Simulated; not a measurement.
Crystal: CuO.

```
Cu O
1.0
     4.16094    0.00000    0.00000
     0.00000    4.16094    0.00000
     0.00000    0.00000    3.88764
Cu O
3 3
Direct
  0.50000 0.00000 0.50000
  0.00000 0.50000 0.50000
  0.00000 0.00000 0.00000
  0.00000 0.00000 0.50000
  0.50000 0.00000 0.00000
  0.00000 0.50000 0.00000
```

Measurements of this composition are mostly on another form, of space group No. 15.

Base run:

| Quantity | Value |
| --- | --- |
| Program | unnamed code |
| Functional | revPBE |
| Potentials or basis | built-in PAW |
| Cutoff | 420 eV (not typed: the program's choice for these potentials) |
| k mesh | 7 × 7 × 7 |
| Occupations | fermi-dirac, width 0.05 eV |
| Spin | no spin polarisation |

Its results: band gap on the k mesh none (metal or under the smearing width); pressure 5.3 GPa.

Task: The run is repeated on the same cell with these changes: functional from revPBE to LDA. What comes out?

Result: Band gap on the k mesh none (metal or under the smearing width); pressure -11.5 GPa.

LDA binds more tightly than revPBE, so the same cell stands under less pressure.

Caveats: an odd number of electrons without spin polarisation forces a metal; a magnetic or distorted state may lie lower; the run has no spin polarisation; semilocal functionals often make such compounds metallic where correlation or magnetic order opens a gap, which also shifts bond lengths; the PAW data sets come from PBE, with cores solved anew for the run's functional, which leaves a small shift of forces and pressure.

Time and hardware: two timed runs behind this (inputs of 6 atoms) needed 12 s of wall time each, on 2 threads of Arm Neoverse V2. Launch command: `dft run input.yaml --threads 2 --pin off --max-ram 5632MiB --backend cpu --events-out ev --progress --plain --runs-dir out`. The hosts were shared, so the times are rough. The program was a development build.
